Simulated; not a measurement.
A 5-atom cell of Sr3SbN (Pm-3m) from a materials database, relaxed with r2SCAN, was run under altered settings. All numbers are computed, without spin polarisation but where a row says otherwise.

```
CELL_PARAMETERS angstrom
5.18646 0.00000 0.00000
0.00000 5.18646 0.00000
0.00000 0.00000 5.18646
ATOMIC_POSITIONS crystal
Sr 0.00000 0.50000 0.50000
Sr 0.50000 0.50000 0.00000
Sr 0.50000 0.00000 0.50000
Sb 0.00000 0.00000 0.00000
N 0.50000 0.50000 0.50000
```

The base run's other keys:
```yaml
kpoints:
  mp_grid: { grid: [2, 2, 2] }
hamiltonian:
  xc: hse06
scf:
  occupations: { method: fixed }
  n_extra_bands: 5
```

It takes 17 iterations with 2777 plane waves at 420 eV and 4 k points, and leaves a mean stress of +0.66 GPa. The gap over this mesh is 0.978 eV. It ran on 4 threads of Arm Neoverse N1, on a shared host.

Outcomes, with energy and stress as changes against the base:

| setting | outcome | ΔF (meV/atom) | Δ mean stress (GPa) | gap on the mesh (eV) | iterations | wall time |
| --- | --- | --- | --- | --- | --- | --- |
| PBE hybrid, exx coeff 0.75, omega 0.1 1/Å | converged | – | -1.8 | 3.613 | 28 | 15 s |
| scf.occupations: fermi_dirac 0.001 | converged | 0.0 | 0.0 | 0.978 | 17 | 11 s |

A dash marks a value that wasn't obtained or can't be compared. Stress is positive in compression. The base took 11 s. The base's mesh is coarse for a hybrid, so its own values aren't converged.

- PBE hybrid, exx coeff 0.75, omega 0.1 1/Å. That is 75 % exact exchange, screened with ω = 0.1 1/Å, against HSE06's 25 % screened at 0.208 1/Å. The mean stress moves by -1.8 GPa and the gap on the mesh by +2.635 eV (to 3.613). Totals of different functionals aren't comparable. The program warns that on this mesh the truncation of the exchange isn't bounded, so part of the change can be an error of the mesh.

Within 1 meV an atom, 0.1 GPa and 0.005 eV of the base stay: scf.occupations: fermi_dirac 0.001.

Spin-orbit coupling is left out, which matters wherever the heavy atoms make up the band edges.

The program warns that its thresholds are loose for a hybrid's stress.

The meshes of the hybrids are coarse, so their gaps aren't converged to the digits shown.
